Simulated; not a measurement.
## Polymorphs of Nb

These are results of DFT PBEsol, scalar-relativistic, plane waves, PAW, not measurements. All cells share a 420 eV cutoff and Γ-centred k meshes spaced at most 0.3 Å⁻¹ (0.19 for metals, 2π included).

Temperature and zero-point effects are left out. Only the structures computed here compete, so a lower one can exist. For metals, differences of a few meV/atom aren't resolved. No run is spin-polarised.

| # | started from | space group | atoms | V (Å³/atom) | ΔE (meV/atom) | gap on mesh (eV) |
| --- | --- | --- | --- | --- | --- | --- |
| 1 | database cell | Im-3m (No. 229) | 1 | 17.5 | 0 | 0.00 |
| 2 | beta-tungsten (A15) type | Pm-3n (No. 223) | 8 | 17.9 | 116 | 0.00 |
| 3 | indium (bct) type | I4/mmm (No. 139) | 1 | 17.8 | 153 | 0.00 |
| 4 | database cell | P-1 (No. 2) | 12 | 18.0 | 187 | 0.00 |
| 5 | omega type | P6/mmm (No. 191) | 3 | 17.8 | 210 | 0.00 |
| 6 | alpha-mercury type | R-3m (No. 166) | 1 | 17.9 | 278 | 0.00 |
| 7 | dhcp type | P6_3/mmc (No. 194) | 4 | 18.0 | 304 | 0.00 |
| 8 | samarium (9R) type | R-3m (No. 166) | 3 | 18.0 | 307 | 0.00 |
| 9 | hcp type | P6_3/mmc (No. 194) | 2 | 18.0 | 311 | 0.00 |
| 10 | fcc type | Fm-3m (No. 225) | 1 | 18.1 | 348 | 0.00 |
| 11 | alpha-gallium type, changed | Fmmm (No. 69) | 2 | 18.2 | 357 | 0.00 |
| 12 | lonsdaleite type, changed | P6_3/mmc (No. 194) | 4 | 18.4 | 501 | 0.00 |
| 13 | beta-tin type | I4_1/amd (No. 141) | 2 | 18.5 | 623 | 0.00 |
| 14 | simple hexagonal type | P6/mmm (No. 191) | 1 | 18.7 | 651 | 0.00 |
| 15 | simple cubic type | Pm-3m (No. 221) | 1 | 19.3 | 1030 | 0.00 |
| 16 | alpha-boron type, changed | R-3m (No. 166) | 12 | 20.9 | 1052 | 0.00 |
| 17 | graphite type, changed | P6_3/mmc (No. 194) | 4 | 20.8 | 1414 | 0.00 |
| 18 | diamond type | Fd-3m (No. 227) | 2 | 24.5 | 2644 | 0.00 |

The lowest structure: Space group Im-3m (No. 229), cubic, a = 3.271 Å. Around Nb lie 8 Nb at 2.83 Å and 6 Nb at 3.27 Å.

```xyz
1
Lattice="-1.6357 1.6357 1.6357 1.6357 -1.6357 1.6357 1.6357 1.6357 -1.6357" Properties=species:S:1:pos:R:3 pbc="T T T"
Nb    0.0000    0.0000    0.0000
```

The second: Space group Pm-3n (No. 223), cubic, a = 5.235 Å. Nb on Wyckoff site a (2 atoms of the primitive cell) has 12 Nb at 2.93 Å; Nb on Wyckoff site c (6 atoms of the primitive cell) is coordinated by 2 Nb at 2.62 Å, 4 Nb at 2.93 Å and 8 Nb at 3.21 Å.

Run times: 30 of the runs behind this (PBEsol cell relaxation) needed 3.4 s to 9.7 min of wall time each (median 47 s), on 1 to 8 threads of various AMD EPYC, Arm Neoverse and Intel Xeon processors (where recorded). Some hosts were shared with other jobs. The program was a development build.
